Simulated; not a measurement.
# CuCl: response to strain, part 2 of 2

Aim: deform CuCl (equal xx and yy strain of -2 %) and compute stress, forces and field gradients with LAPW, PAW and all-electron datasets made for the crystal.

DFT PBEsol; a database cell (COD). «Crystal datasets» are all-electron PAW datasets made for this crystal.

## Step 5: All-electron PAW on datasets made for the crystal

Input file input.yaml:

```yaml
crystal:
  lattice:
    - [3.8318002848, 0.0, 0.0]
    - [-1.9159001424, 3.3184363889, 0.0]
    - [0.0, 0.0, 6.42]
  atoms:
    - { symbol: Cu, position: [0.3333333333, 0.6666666667, 0.0] }
    - { symbol: Cu, position: [0.6666666667, 0.3333333333, 0.5] }
    - { symbol: Cl, position: [0.3333333333, 0.6666666667, 0.385] }
    - { symbol: Cl, position: [0.6666666667, 0.3333333333, 0.885] }
kpoints:
  mp_grid: { grid: [12, 12, 7] }
scf:
  occupations: { method: fermi_dirac, width: 0.03 }
hamiltonian:
  xc: pbesol
  pseudopotentials: { kind: all_electron, datasets: crystal }
output:
  forces: true
  stress: true
  eigenvalues: true
  efg: { contact_densities: true }
```

Started as:

```bash
dft run input.yaml --threads 1 --pin off --max-ram 4096MiB --backend cpu --events-out ev --progress --plain --runs-dir out
```

The program printed:

```text
hamiltonian.pseudopotentials.datasets: crystal makes datasets for this crystal and solves the spheres of its atoms anew in each pass: cutoff 300.0 eV, the density's 1200.0 eV; for an error of 0.50 meV an atom under PBE, 2.0 meV for the cell; an energy difference from a run of another recipe may be off by several times the error for the cell, under r2SCAN by more, where some 0.1 meV an atom stays at smaller errors; Cl in spheres of 1.080 Å, 7 of its electrons in bands; Cu in spheres of 1.244 Å, 11 of its electrons in bands, 8 on its site; only band paths and densities of states list, in semicore columns, the levels of the semicore shells that are solved separately: 3s of Cu, 3p of Cu
Engine: dft
Pseudopotentials: kind: all_electron
Pseudopotential: Cu, paw, valence charge 19, recommended cutoff 300 eV (normal), Koelling and Harmon's equation, gaussian nucleus
Pseudopotential: Cl, paw, valence charge 7, recommended cutoff 300 eV (normal), Koelling and Harmon's equation, gaussian nucleus
Functional definition: PBEsol
  exchange = pbesol_x
  correlation = pbesol_c
Crystal: 4 atoms, lattice volume = 81.634 Å³
Basis set: ecut = 300 eV, 967 PW (Γ), exchange–correlation on 48×48×80 points (8 copies of the dense FFT grid, shifted against one another)
Bands: 22, of which v1, the nominal top of the filled ones, is band 18 counted from 1 (17 counted from 0)
Symmetry: 12 space group operations
Space group: P63mc (ITA 186), of the structure as read, at distance tolerance 4.3e-5 Å
k-points: 76 of 1008 (time reversal used)
Non-local potential: Cu, projectors of the file, l = 0: 1, l = 1: 1, l = 2: 2
Non-local potential: Cl, projectors of the file, l = 0: 1, l = 1: 1, l = 2: 2
PAW form: soft (Blöchl's): semilocal exchange-correlation on the pseudo side does not see the compensation charge
PAW one-centre angular grid: Cu, 590 points (default); XC on its mesh's 1893 points in the sphere
PAW one-centre angular grid: Cl, 110 points (default); XC on its mesh's 1901 points in the sphere
Initial density: superposition of atomic densities (neutral atoms: chi_scale 0, normalization atom)
Initial wavefunctions: pseudopotential atomic-orbital guess
Functional: x = pbesol(κ = 0.804, μ = 0.12345679012345678), c = pbesol(β = 0.046)
iter 1 solved again at ethr=5.13e-3 eV; its pass at ethr=1.00e-1 eV (dr2=1.85e0 eV) is discarded
SCF iter   1: F=—  HF=-115076.207119 eV  |F-HF|=—  |Δ(HF+E_count)|=         —  Δρ=4.37e-2  dr2=1.80e0  ethr=5.13e-3  ⟨swp⟩=3.3  Hψ=8846  notcnv=0
preconditioner: auto → Resta (q_TF=auto, 2.380 Å⁻¹)  ε∞=10.0  [insulator: Δε(μ)=0.117 eV  Ē_g=8.216 eV  σ=0.030 eV  W_gap=0.67  n_scr=22 (ndim 8)  ℏωp=24.7 eV  f_vac=0.029  D(μ)=0.21/eV (n_scr^D=0)  ε∞_Penn≈10.0]
SCF iter   2: F=—  HF=-115076.107331 eV  |F-HF|=—  |Δ(HF+E_count)|=   9.98e-2  Δρ=2.13e-2  dr2=2.51e-1  ethr=5.00e-3  ⟨swp⟩=3.9  Hψ=4509  notcnv=0  defer=2
SCF iter   3: F=—  HF=-115075.865744 eV  |F-HF|=—  |Δ(HF+E_count)|=   2.42e-1  Δρ=1.36e-2  dr2=1.64e-1  ethr=6.97e-4  ⟨swp⟩=4.1  Hψ=4761  notcnv=0  defer=3
iter 4 solved again at ethr=3.41e-5 eV; its pass at ethr=4.57e-4 eV (dr2=1.23e-2 eV) is discarded
SCF iter   4: F=—  HF=-115075.834942 eV  |F-HF|=—  |Δ(HF+E_count)|=   3.08e-2  Δρ=3.87e-3  dr2=1.17e-2  ethr=3.41e-5  ⟨swp⟩=3.0  Hψ=7576  notcnv=0  defer=18
SCF iter   5: F=—  HF=-115075.835872 eV  |F-HF|=—  |Δ(HF+E_count)|=   9.30e-4  Δρ=2.47e-3  dr2=4.03e-3  ethr=3.26e-5  ⟨swp⟩=3.1  Hψ=3606  notcnv=0  defer=3
SCF iter   6: F=—  HF=-115075.837416 eV  |F-HF|=—  |Δ(HF+E_count)|=   1.54e-3  Δρ=1.02e-3  dr2=9.37e-4  ethr=1.12e-5  ⟨swp⟩=2.1  Hψ=3274  notcnv=0  defer=2
SCF iter   7: F=—  HF=-115075.837476 eV  |F-HF|=—  |Δ(HF+E_count)|=   6.00e-5  Δρ=1.90e-4  dr2=5.95e-5  ethr=2.60e-6  ⟨swp⟩=3.0  Hψ=3920  notcnv=0  defer=2
SCF iter   8: F=—  HF=-115075.837527 eV  |F-HF|=—  |Δ(HF+E_count)|=   5.10e-5  Δρ=1.43e-4  dr2=1.61e-5  ethr=1.65e-7  ⟨swp⟩=3.0  Hψ=3869  notcnv=0  defer=1
SCF iter   9: F=—  HF=-115075.837551 eV  |F-HF|=—  |Δ(HF+E_count)|=   2.39e-5  Δρ=7.05e-5  dr2=3.74e-6  ethr=4.47e-8  ⟨swp⟩=3.0  Hψ=3414  notcnv=0  defer=1
SCF iter  10: F=—  HF=-115075.837553 eV  |F-HF|=—  |Δ(HF+E_count)|=   2.66e-6  Δρ=9.99e-6  dr2=1.47e-7  ethr=1.04e-8  ⟨swp⟩=3.0  Hψ=4109  notcnv=0  defer=1
SCF iter  11: F=-115075.837554 eV  HF=-115075.837554 eV  |F-HF|=7.33e-9  |Δ(HF+E_count)|=   2.61e-7  Δρ=2.73e-6  dr2=9.75e-9  ethr=4.10e-10  ⟨swp⟩=3.1  Hψ=4100  notcnv=0  defer=1
SCF 1 converged in 11 iterations: F = -115075.837553 eV  dr2 = 9.75e-9
  Residual-converged pass: ⟨swp⟩=4.0  Hψ=4638  notcnv=0  max |occ|·‖R‖ = 6.5e-6 eV (tolerance 6.7e-6 eV)  dr2=1.02e-8  dr2_onsite=2.53e-9  max |Δocc| = 1.6e-11
SCF converged after 11 iterations
Free energy (F): -115075.837553 eV
Harris-Foulkes:  -115075.837553 eV  (|F-HF|=7.33e-9)
Internal energy: -115075.837549 eV  (E = F + TS)
E sigma→0 (E₀):  -115075.837551 eV
Entropy (-TS):   -0.000003 eV (-0.001 meV/atom)
Past the cutoff: the bands carry plane waves up to 1.75 times it, of which those up to 1.5 times it add -0.000272 eV an atom, each by itself; the spheres take 0.000300 eV an atom off the energy for waves past 1.75 times it
By the cutoff:   a pressure is off by up to 0.007 GPa (1.2 times the spheres' own share and the shells' term, over an atom's volume, and 0.004 GPa: a bound that held against runs at twice the plane waves)
Past the cutoffs: a stress includes 0.0014 GPa for waves and charges beyond them, in addition to the slope of what the spheres take
In the spheres:  the bands' charges fall short by 6.2e-6 e at most (sound up to 1e-3), those of shells solved beside the bands by 4.3e-8 e (sound up to 5e-4)
Fermi energy:    7.439372 eV
--- Per-component energies (eV) ---
  The terms above E_closure are by the made datasets' own strengths, without shells solved beside the bands.
--- Forces (eV/Å), atoms counted from 1 ---
  atom   1  Cu     0.00000000     0.00000000     0.06723936
  atom   2  Cu     0.00000000    -0.00000000     0.06723936
  atom   3  Cl     0.00000000     0.00000000    -0.06723090
  atom   4  Cl     0.00000000     0.00000000    -0.06723090
  max |Σ_I F_I| component: 1.69e-5 eV/Å
--- Stress (GPa, compression-positive) ---
       -3.883330       0.000000       0.000000
        0.000000      -3.883330      -0.000000
        0.000000      -0.000000      -5.439066
  P = ⅓ Tr σ = -4.4019 GPa (-44.019 kbar)
  It holds what live shells' own plane waves past their cutoff add
--- PAW observables at the nuclei: V_zz in 10²¹ V/m², potentials from the cell's mean, atoms counted from 1 ---
  atom   1  Cu V_zz =    +1.411825   η = 0.0000   by run symmetry: allowed
            electrostatic potential = -3752.020606 V   contact ρ = 147299.941788 e/Å³
  atom   2  Cu V_zz =    +1.411825   η = 0.0000   by run symmetry: allowed
            electrostatic potential = -3752.020606 V   contact ρ = 147299.941788 e/Å³
  atom   3  Cl V_zz =    -0.858118   η = 0.0000   by run symmetry: allowed
            electrostatic potential = -1772.575902 V   contact ρ = 24042.093625 e/Å³
  atom   4  Cl V_zz =    -0.858118   η = 0.0000   by run symmetry: allowed
            electrostatic potential = -1772.575902 V   contact ρ = 24042.093625 e/Å³
--- Band table (eV; the first three rows and the last of 76) ---
  k-point 0: bands = ["-9.6844", "-9.2936", "0.7733", "2.2612", "2.2612", "2.3022", "2.3022", "2.4968", "5.6392", "5.6392", "5.8207", "5.8207", "5.9070", "6.7586", "6.7586", "6.9258", "7.2078", "7.2078", "7.6089", "9.7654"]
  k-point 1: bands = ["-9.6662", "-9.3142", "0.8412", "2.2627", "2.2627", "2.2996", "2.2996", "2.3815", "5.6502", "5.6502", "5.8144", "5.8144", "5.9508", "6.7778", "6.7778", "6.8080", "7.1832", "7.1832", "7.8657", "9.7496"]
  k-point 2: bands = ["-9.6147", "-9.3713", "1.0373", "2.0853", "2.2671", "2.2671", "2.2926", "2.2926", "5.6801", "5.6801", "5.7948", "5.7948", "6.0715", "6.6201", "6.8336", "6.8336", "7.1151", "7.1151", "8.4009", "9.6700"]
  k-point 75: bands = ["-9.1440", "-9.1440", "0.9909", "0.9909", "1.5274", "1.6192", "2.4630", "2.4630", "5.5143", "5.5496", "5.8006", "5.8006", "6.0177", "6.0196", "6.0196", "6.0513", "6.3576", "6.3576", "11.3659", "11.3659"]
```

It took 60 s on 1 thread of Arm Neoverse V1, shared host; peak memory 0.93 GiB.

This run gives: pressure -4.40 GPa; gap on the k mesh 0.40 eV; largest force 0.067 eV/Å; Vzz Cu1 1.41 (η = 0.00), Cl3 -0.86 (η = 0.00) (10²¹ V/m²).

## Step 6: Stress and forces compared

Stress (GPa, compression positive):

```
          method     xx     yy     zz    yz    xz    xy
            LAPW  -3.88  -3.88  -5.44  0.00  0.00  0.00
             PAW  -3.90  -3.90  -5.47  0.00  0.00  0.00
crystal datasets  -3.88  -3.88  -5.44  0.00  0.00  0.00
```

Forces (eV/Å):

```
atom  LAPW x  LAPW y  LAPW z  PAW x  PAW y   PAW z  crystal datasets x  crystal datasets y  crystal datasets z
 Cu1   0.000   0.000   0.067  0.000  0.000   0.068               0.000               0.000               0.067
 Cu2   0.000   0.000   0.067  0.000  0.000   0.068               0.000               0.000               0.067
 Cl3   0.000   0.000  -0.067  0.000  0.000  -0.068               0.000               0.000              -0.067
 Cl4   0.000   0.000  -0.067  0.000  0.000  -0.068               0.000               0.000              -0.067
```

```
          method  pressure (GPa)  gap on the k mesh (eV)  largest force (eV/Å)  Vzz Cu1 (10²¹ V/m²)  Vzz Cl3 (10²¹ V/m²)  SCF cycles, by the record's count
            LAPW           -4.40                    0.40                 0.067                    –                    –                                 10
             PAW           -4.42                    0.40                 0.068                 1.42                -0.86                                  8
crystal datasets           -4.40                    0.40                 0.067                 1.41                -0.86                                 11
```

## Step 7: Results

The summary covers parts 1 to 2.

| quantity | value |
| --- | --- |
| pressure | LAPW -4.40, PAW -4.42, crystal datasets -4.40 GPa |
| largest shear or deviatoric stress (LAPW) | 1.04 GPa |

The largest part of the stress beyond the pressure is 1.04 GPa in size, in the zz component; the atoms are carried along and not relaxed. No run of the undeformed cell stands beside it, so pressure and stress hold what the given cell had before the change, as far as its symmetry allows. PAW: stress within 0.04 GPa of LAPW, forces within 1 meV/Å. Crystal datasets: stress within 0.01 GPa of LAPW, forces within 1 meV/Å.
